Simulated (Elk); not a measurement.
## Momentum density of ZrOs (Pm-3m)

```
Zr Os
1.0
     3.26300    0.00000    0.00000
     0.00000    3.26300    0.00000
     0.00000    0.00000    3.26300
Zr Os
1 1
Direct
  0.50000 0.50000 0.50000
  0.00000 0.00000 0.00000
```

Computed, not measured; unless marked otherwise by LDA, all-electron APW+lo in Elk 11.2.3 with local patches, scalar-relativistic. k mesh 8×8×8, Fermi-Dirac smearing of 0.027 eV, RKmax 7.5. Cell and positions are as listed in the database, not relaxed. The structure is one entry of a database and needn't be the stable phase.

The momentum density of the 42 electrons in bands (cores left out) is summed up to 8 bohr⁻¹ and integrated over planes: J(p) = ∬ ρ(p) d²p⊥, in electrons a cell per bohr⁻¹, impulse approximation, no correlation correction.

(1) What are the directional profiles (Cartesian directions)?

(2) How many electrons have |p| along the first direction under 4 bohr⁻¹?

## Answers

(1) 

```json
{"p (bohr⁻¹)": "0.00", "J[100]": "11.181", "J[110]": "11.793", "J[111]": "12.106"}
{"p (bohr⁻¹)": "0.25", "J[100]": "11.087", "J[110]": "11.330", "J[111]": "11.388"}
{"p (bohr⁻¹)": "0.50", "J[100]": "10.361", "J[110]": "10.117", "J[111]": "10.046"}
{"p (bohr⁻¹)": "0.75", "J[100]": "8.918", "J[110]": "8.715", "J[111]": "8.715"}
{"p (bohr⁻¹)": "1.00", "J[100]": "7.213", "J[110]": "7.036", "J[111]": "6.896"}
{"p (bohr⁻¹)": "1.25", "J[100]": "5.232", "J[110]": "5.182", "J[111]": "5.064"}
{"p (bohr⁻¹)": "1.50", "J[100]": "3.600", "J[110]": "3.686", "J[111]": "3.881"}
{"p (bohr⁻¹)": "1.75", "J[100]": "2.637", "J[110]": "2.673", "J[111]": "2.643"}
{"p (bohr⁻¹)": "2.00", "J[100]": "2.098", "J[110]": "2.055", "J[111]": "2.024"}
{"p (bohr⁻¹)": "2.25", "J[100]": "1.664", "J[110]": "1.637", "J[111]": "1.624"}
{"p (bohr⁻¹)": "2.50", "J[100]": "1.312", "J[110]": "1.339", "J[111]": "1.370"}
{"p (bohr⁻¹)": "2.75", "J[100]": "1.117", "J[110]": "1.143", "J[111]": "1.147"}
{"p (bohr⁻¹)": "3.00", "J[100]": "1.020", "J[110]": "1.021", "J[111]": "1.014"}
{"p (bohr⁻¹)": "3.25", "J[100]": "0.942", "J[110]": "0.940", "J[111]": "0.944"}
{"p (bohr⁻¹)": "3.50", "J[100]": "0.876", "J[110]": "0.876", "J[111]": "0.875"}
{"p (bohr⁻¹)": "3.75", "J[100]": "0.817", "J[110]": "0.818", "J[111]": "0.818"}
{"p (bohr⁻¹)": "4.00", "J[100]": "0.761", "J[110]": "0.760", "J[111]": "0.759"}
```

(2) Twice the area under J[100] is 32.43 (the cutoff trims the planes, and the coarse grid in p adds an error of a per cent or so) of 42; the rest lies at higher momentum, in the tails that orthogonality to the cores and any tightly bound shells give, or beyond the cutoff.

Known limits: no spin-orbit coupling on heavy atoms; this read-out of Elk was held against a second program or published values on a few crystals only; momentum cutoff trims the tails of tight shells; anisotropy of a metal carries mesh noise.

Run time: the Elk run behind this (2 atoms in its input, one SCF iteration) needed 55 s (wall time) on one thread of Arm Neoverse V2. Launch command: `OMP_NUM_THREADS=1 elk`. The host was shared, so the time is rough.
